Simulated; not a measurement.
# What DFT gives for Ba₂MgB₂O₆

```xyz
11
Lattice="2.6906 4.6603 0.0000 -2.6906 4.6603 0.0000 0.0000 -3.1069 5.5461" Properties=species:S:1:pos:R:3 pbc="T T T"
Ba    0.0000    0.0000    3.7293
Ba    0.0000    6.2137    1.8168
B     0.0000    3.1069    1.2739
B     0.0000    3.1069    4.2722
O    -1.2046    3.8023    1.2728
O     0.0000    1.7159    1.2728
O     1.2046    3.8023    1.2728
O     1.2046    2.4114    4.2733
O    -1.2046    2.4114    4.2733
O     0.0000    4.4978    4.2733
Mg    0.0000    0.0000    0.0000
```

The numbers come from plane-wave PAW DFT: PBE, no spin polarisation, 420 eV, 6×6×6 Γ-centred k points, fermi-dirac occupations (width 0.1 eV). Nothing was relaxed.

Problem. Metal or insulator? Give the gap.

Solution. The gap is 4.79 eV, direct at the points sampled.

Problem. What does the stress say?

Solution. The pressure is 1.2 GPa (compression positive), so with the atoms held at these fractions the cell would first expand.

Problem. What is the formation energy?

Solution. -2.76 eV an atom against the elements' usual phases (free molecules for gases, crystals otherwise, with no correction for O₂ or N₂), so it is bound against them; other compounds may still compete. Relaxing would lower it.

Problem. Which atom feels the largest force, and which way?

Solution. The largest is on B3 (and as large on other atoms): 0.22 eV/Å, components (0.00, 0.00, 0.22). It makes 90° with the line to a nearest neighbour, O6 at 1.39 Å.

Problem. How is the charge shared?

Solution. Bader charges in e: Ba +1.56, Mg +1.76, B +2.31, O -1.58. In the mean B gives up most and O takes most.

Origin: a database entry at a rescaled volume.

Cost: the run behind this (11 atoms in its input) took 1.9 min on one thread (processor not recorded). Launch command: `dft run input.yaml --threads 1 --pin off --max-ram 2560MiB --backend cpu --events-out ev --progress --plain --runs-dir out`. The program was a development build.
